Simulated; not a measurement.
KMnF3:

```
CELL_PARAMETERS angstrom
4.18930 0.00000 0.00000
0.00000 4.18930 0.00000
0.00000 0.00000 4.18930
ATOMIC_POSITIONS crystal
Mn 0.00000 0.00000 0.00000
K 0.50000 0.50000 0.50000
F 0.00000 0.00000 0.50000
F 0.00000 0.50000 0.00000
F 0.50000 0.00000 0.00000
```

Base run:

* Program: an electronic-structure code
* Functional: PBE0
* Potentials or basis: built-in PAW
* Cutoff: 420 eV (not typed: the program's choice for these potentials)
* k mesh: 4 × 4 × 4
* Occupations: fermi-dirac, width 0.05 eV
* Spin: collinear spin, ferromagnetic start
* Starting moments: [4.0, 0.0, 0.0, 0.0, 0.0] μB

Its results: band gap on the k mesh 4.50 eV, indirect (least direct gap 6.77 eV); pressure 1.3 GPa; net moment 5.00 μB per cell; site moments Mn +4.26; K -0.00; F +0.06 μB.

Question: The run is repeated on the same cell with these changes: functional from PBE0 to HSE06. What comes out?

Answer: Band gap on the k mesh 3.74 eV, indirect (least direct gap 5.98 eV); pressure 1.3 GPa; net moment 5.00 μB per cell; site moments Mn +4.26; K -0.00; F +0.06 μB.

Caveats: the magnetic or orbital state may not be the lowest; a cell with one magnetic atom can't hold antiferromagnetic order, which such compounds often take; the PAW data sets come from PBE, with cores solved anew for the run's functional, which leaves a small shift of forces and pressure; the thresholds are loose for stress.

Wall-clock times with 5 atoms in the input: PBE0 band structure, 52 s; HSE06 band structure, 68 s. They ran on one NVIDIA H100 GPU, with 2 threads of AMD EPYC 7R13 (Zen 3). The times give a sense of scale, and aren't a controlled comparison. The hosts were shared, and the program was a development build.
